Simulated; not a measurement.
# What spin–orbit coupling does to the bands of YTe

```
CELL_PARAMETERS angstrom
0.00000 3.08034 3.08034
3.08034 0.00000 3.08034
3.08034 3.08034 0.00000
ATOMIC_POSITIONS crystal
Y 0.00000 0.00000 0.00000
Te 0.50000 0.50000 0.50000
```

Atoms are numbered in the order listed.

The conventional cell has a = 6.161 Å, b = 6.161 Å, c = 6.161 Å, α = 90.00°, β = 90.00°, γ = 90.00°. Around Y (atom 1) lie 6 Te at 3.08 Å. Te (atom 2) is surrounded by 6 Y at 3.08 Å.

Structure from Materials Project entry mp-1708 (possibly hypothetical), not relaxed further.

Spin polarisation is left out, and whether a magnetic state lies lower isn't shown here.

Methods: DFT, PBEsol, all-electron LAPW, scalar-relativistic; DFT, PBEsol, all-electron LAPW, Dirac equation with spin-orbit coupling.

Settings: a Γ-centred 9×9×9 k mesh, Fermi–Dirac smearing of 0.08 eV, basis error target 1 meV/atom, no spin polarisation.

Levels between -6 and 0 eV, each run counted from its own valence-band top where it has a gap, else its Fermi level. Scalar levels are listed once for both spins; with the coupling every spinor state is counted. Levels near the edges of the range can cross them.

Question: At Γ (0.000, 0.000, 0.000) the scalar-relativistic levels are -2.23 (×3), -0.25 (×3). What are they with spin–orbit coupling?

Answer: -2.89 (×2), -1.92 (×4), -0.27 (×4), -0.22 (×2).

Question: At W (0.500, 0.250, 0.750) the scalar-relativistic levels are -4.60 (×2), -4.53. What are they with spin–orbit coupling?

Answer: -4.94 (×2), -4.48 (×2), -4.37 (×2).

Question: At K (0.375, 0.375, 0.750) the scalar-relativistic levels are -4.86, -4.84, -3.77, -0.48. What are they with spin–orbit coupling?

Answer: -5.07 (×2), -4.72 (×2), -3.73 (×2), -0.48 (×2).

Timing: of two timed runs behind this (inputs of 2 atoms), the shorter took 9.9 s of wall time and the longer 55 s, on one thread of Intel Xeon 6975P-C (Granite Rapids), where recorded. Some hosts were shared, so the times are rough. The program was a development build.
